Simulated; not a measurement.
Input of a run:

input

```
crystal:
  lattice:
    - [2.675063, 0.0, 0.0]
    - [0.0, 5.269478, 0.0]
    - [0.0, 0.0, 2.8221]
  atoms:
    - { symbol: As, position: [0.0, 0.0, 0.000613] }
    - { symbol: Ga, position: [0.0, 0.5, 0.649387] }
hamiltonian:
  xc: hse06
  pseudopotentials: { kind: paw }
kpoints:
  mp_grid: { grid: [5, 3, 5] }
  band_path:
    path:
      - [[0.0, 0.0, 0.0], [-0.5, 0.0, 0.0], [-0.5, 0.0, -0.5], [0.0, 0.0, -0.5], [0.0, 0.0, 0.0], [0.0, -0.5, 0.0], [-0.5, -0.5, 0.0], [-0.5, -0.5, -0.5], [0.0, -0.5, -0.5], [0.0, -0.5, 0.0]]
      - [[0.0, 0.0, -0.5], [0.0, -0.5, -0.5]]
      - [[-0.5, -0.5, 0.0], [-0.5, 0.0, 0.0]]
      - [[-0.5, 0.0, -0.5], [-0.5, -0.5, -0.5]]
    npoints: 4
scf:
  occupations: { method: fermi_dirac, width: 0.05 }
  n_extra_bands: 6
output:
  forces: true
  stress: true
  eigenvalues: true
  fatbands: false
```

Task: What does it give for the band gap on the k mesh?

Result: None (metal or under the smearing width).

Task: Estimate the pressure.

Result: -3.5 GPa.

Levels at the corners of the path, in eV from the Fermi level:
```csv
point,band 10,band 11,band 12,band 13,band 14,band 15,band 16,band 17,band 18,band 19
Γ,-17.75,-15.56,-8.80,-6.47,4.05,6.24,7.65,8.26,10.59,11.89
X,-17.76,-11.54,-7.07,-3.31,-2.96,-2.08,3.67,6.95,11.08,12.33
S,-17.62,-8.18,-4.38,-4.02,0.00,0.45,1.57,2.06,4.70,5.15
Y,-17.78,-12.38,-7.82,-3.61,-2.73,-2.41,1.28,8.38,13.24,14.09
Γ,-17.75,-15.56,-8.80,-6.47,4.05,6.24,7.65,8.26,10.59,11.89
Z,-17.75,-15.28,-10.99,-0.94,0.73,4.21,6.44,9.32,9.35,11.52
U,-17.75,-11.37,-6.62,-6.14,-3.53,3.10,4.91,7.08,8.24,8.82
R,-17.62,-7.99,-4.26,-3.69,-1.89,0.09,0.18,3.64,4.70,6.02
T,-17.78,-12.18,-6.96,-6.39,-4.72,2.56,4.79,7.97,8.13,8.43
Z,-17.75,-15.28,-10.99,-0.94,0.73,4.21,6.44,9.32,9.35,11.52
Y,-17.78,-12.38,-7.82,-3.61,-2.73,-2.41,1.28,8.38,13.24,14.09
T,-17.78,-12.18,-6.96,-6.39,-4.72,2.56,4.79,7.97,8.13,8.43
U,-17.75,-11.37,-6.62,-6.14,-3.53,3.10,4.91,7.08,8.24,8.82
X,-17.76,-11.54,-7.07,-3.31,-2.96,-2.08,3.67,6.95,11.08,12.33
S,-17.62,-8.18,-4.38,-4.02,0.00,0.45,1.57,2.06,4.70,5.15
R,-17.62,-7.99,-4.26,-3.69,-1.89,0.09,0.18,3.64,4.70,6.02
```

Caveat: the k mesh is coarse (spacing up to 0.47 Å⁻¹), so the values aren't converged, least of all with exact exchange; the PAW data sets come from PBE, with cores solved anew for the run's functional, which leaves a small shift of forces and pressure; the thresholds are loose for stress.

Timing: the HSE06 band structure behind this (2 atoms in its input) took 33 s (wall time) on one NVIDIA H100 GPU, with 2 threads of AMD EPYC 7R13 (Zen 3). The host was shared, so the time is rough. The program was a development build.
